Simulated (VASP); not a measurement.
Input of a VASP 6.6.1 run:

Contents of INCAR:

```
SYSTEM = HRh
PREC = Accurate ; ENCUT = 520
EDIFF = 1E-7 ; ISMEAR = 0
SIGMA = 0.02 ; LREAL = .FALSE.
LASPH = .TRUE. ; NELM = 100
ALGO = Normal ; ISIF = 2
LWAVE = .FALSE. ; LCHARG = .FALSE.
GGA = PS ; NBANDS = 15
```

KPOINTS

```
Automatic mesh
0
G
  11 11 11
  0 0 0
```

File POSCAR:

```
HRh
1.0
    0.0000000000      2.0124788818      2.0124788818
    2.0124788818      0.0000000000      2.0124788818
    2.0124788818      2.0124788818      0.0000000000
Rh H
1 1
Cartesian
    0.0000000000      0.0000000000      0.0000000000
    2.0124788818      2.0124788818      2.0124788818
```

Potentials or basis: VASP PAW PBE potentials, release 64 (Rh_pv, H).

Command:

```bash
$ cat potpaw_PBE.64/Rh_pv/POTCAR potpaw_PBE.64/H/POTCAR > POTCAR
$ mpirun -np 1 vasp_std > vasp.out
```

Predict the band gap on the k mesh.

none (metal or under the smearing width).

Estimate the pressure.

-6.8 GPa.

Caveat: the PAW data sets were made with another functional, which shifts forces and pressure a little.

The PBEsol single point behind this (2 atoms in its input) took 12 s (wall time) on one MPI rank of AMD EPYC 7R13 (Zen 3). The host was shared with other jobs, which can slow a run.
